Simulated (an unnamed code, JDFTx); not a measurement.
This is a calculation of MnBr2 for JDFTx 1.7.0 (patched build). 

The input MnBr2.in:

```
lattice \
    7.2187537961    -3.6093768980     0.0000000000 \
    0.0000000000     6.2516241711     0.0000000000 \
    0.0000000000     0.0000000000    11.6974047114
coords-type Lattice
ion Br     0.6666666667     0.3333333333     0.7500000000 1
ion Br     0.3333333333     0.6666666667     0.2500000000 1
ion Mn     0.0000000000     0.0000000000     0.0000000000 1

ion-species pseudo/Br.upf
ion-species pseudo/Mn.upf
elec-cutoff 48 384
elec-ex-corr gga-PBEsol
kpoint-folding 8 8 5
elec-smearing Fermi 0.0018374661
elec-n-bands 23
spintype z-spin
initial-magnetic-moments Mn 4
elec-initial-magnetization 4 no
electronic-SCF nIterations 100 energyDiffThreshold 1e-09
electronic-minimize nIterations 30 energyDiffThreshold 1e-7
converge-empty-states yes
forces-output-coords Cartesian

dump-name run.$VAR
dump End Ecomponents EigStats BandEigs Kpoints Forces Stress
```

Potentials or basis: PseudoDojo-SR-PBEsol-0.4.1-standard with smoothed tails.

The run is started by

```sh
$ jdftx -c 1 -i MnBr2.in -o MnBr2.out
```

Task: Translate it to the unnamed code. Potentials or basis there: all-electron LAPW, scalar-relativistic.

Result: As run (cutoffs and basis follow the program's own potentials, and thresholds, step limits or extra output files can differ):

Contents of input.yaml:

```yaml
crystal:
  lattice:
    - [3.82, 0.0, 0.0]
    - [-1.91, 3.3082170425, 0.0]
    - [0.0, 0.0, 6.19]
  atoms:
    - { symbol: Br, position: [0.6666666667, 0.3333333333, 0.75] }
    - { symbol: Br, position: [0.3333333333, 0.6666666667, 0.25] }
    - { symbol: Mn, position: [0.0, 0.0, 0.0], spin: 4.0 }
kpoints:
  mp_grid: { grid: [8, 8, 5] }
scf:
  occupations: { method: fermi_dirac, width: 0.05 }
hamiltonian:
  xc: pbesol
  pseudopotentials: { kind: all_electron, lapw: { basis_error: 0.001 } }
magnetization:
  spin_polarized: true
output:
  forces: true
  stress: true
  eigenvalues: true
  populations: true
```

Potentials or basis: all-electron LAPW, scalar-relativistic.

Launch:

```bash
$ dft run input.yaml --threads 4 --pin off --max-ram 12288MiB --backend cpu --events-out ev --progress --plain --runs-dir out
```

Both were run:

|  | JDFTx | unnamed code |
| --- | --- | --- |
| Pressure | -1.4 GPa | -1.4 GPa |
| Largest force | 0.392 eV/Å | 0.399 eV/Å |
| Net moment | 5.00 μB per cell | 5.00 μB per cell |
| Absolute moment | 5.00 μB per cell | 5.00 μB per cell |

Where the unnamed code's input types no cutoff or centring, it takes its own default and a Γ-centred mesh.

The magnetic state is the one that the start led to; the real crystal's order can differ.

Pressure is positive in compression.

One of the runs behind this, the PBEsol single point (3 atoms in its input), took 13 s of wall time on 4 threads of Arm Neoverse V2, with a peak memory of 0.58 GiB. The host was shared, and the unnamed code was a development build.
